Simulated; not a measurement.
## Energy against total moment in MnPtF₆

We look at MnPtF₆: the coordinates of a database entry, unrelaxed (space group R-3), with 8 atoms per cell. Forces or pressure are large there, so the entry is far from the computed equilibrium and may be faulty or of a sample under other conditions. Source: COD entry 1536610; it may be a high-temperature, high-pressure or metastable form.

```xyz
8
Lattice="2.5450 1.4694 4.7433 -2.5450 1.4694 4.7433 0.0000 -2.9387 4.7433" Properties=species:S:1:pos:R:3 pbc="T T T"
F    -1.0435    1.2578    5.8817
F     1.6110    0.2748    5.8817
F    -0.5675   -1.5325    5.8817
F     1.0435   -1.2578    8.3483
F    -1.6110   -0.2748    8.3483
F     0.5675    1.5325    8.3483
Pt    0.0000    0.0000    0.0000
Mn    0.0000    0.0000    7.1150
```

Atoms are numbered from 1 in the order listed.

The calculation used DFT, r2SCAN, PAW, plane waves, scalar-relativistic.

```yaml
plane_wave_cutoff: 500 eV
k_point_mesh: 4×4×4 (Γ-centred)
occupations: Fermi–Dirac smearing, 0.1 eV
```

Moments by site are taken inside atomic spheres; the rest lies between them.

A semilocal functional without U tends to delocalise d and f electrons, and can give a metal where the real compound is an insulator.

For a metal this mesh leaves errors of several meV/atom.

The total moment of the cell is held fixed (separate Fermi levels for the two spins), shared at the start among the Mn atoms with one sign; no search for lower states follows. F is the free energy per cell, and F(lowest) that of the lowest run, the runs with a free moment included. Each row is one local solution, which need not be the lowest state at that M. The cell holds one magnetic atom, so only parallel order fits; orders in a larger cell may lie lower. The program warns that the SCF threshold is loose for stress, so pressures can be off by 0.1 GPa or more.

The run at M = 5.00 μB took 45 s on 2 threads of x86-64 server CPU, with other jobs on the host, peak memory 0.92 GiB.

```tsv
fixed M (μB/cell)	F − F(lowest) (meV/cell)	moments of Pt7 Mn8 (μB)	pressure (GPa)
1.00	2222	-0.14 0.99	7.2
3.00	2099	-0.28 3.03	9.3
5.00	0	0.11 4.10	9.6
7.00	2883	1.11 4.09	18.5
```

The lowest fixed-moment run is the one at M = 5.00 μB (0 meV). With the constraint released: “usual moment, free total moment [Mn8 4.50 μB]” ends at 5.00 μB, 0 meV; “usual moment scaled by 0.1, free total moment [Mn8 0.45 μB]” ends at 1.01 μB, 2221 meV.
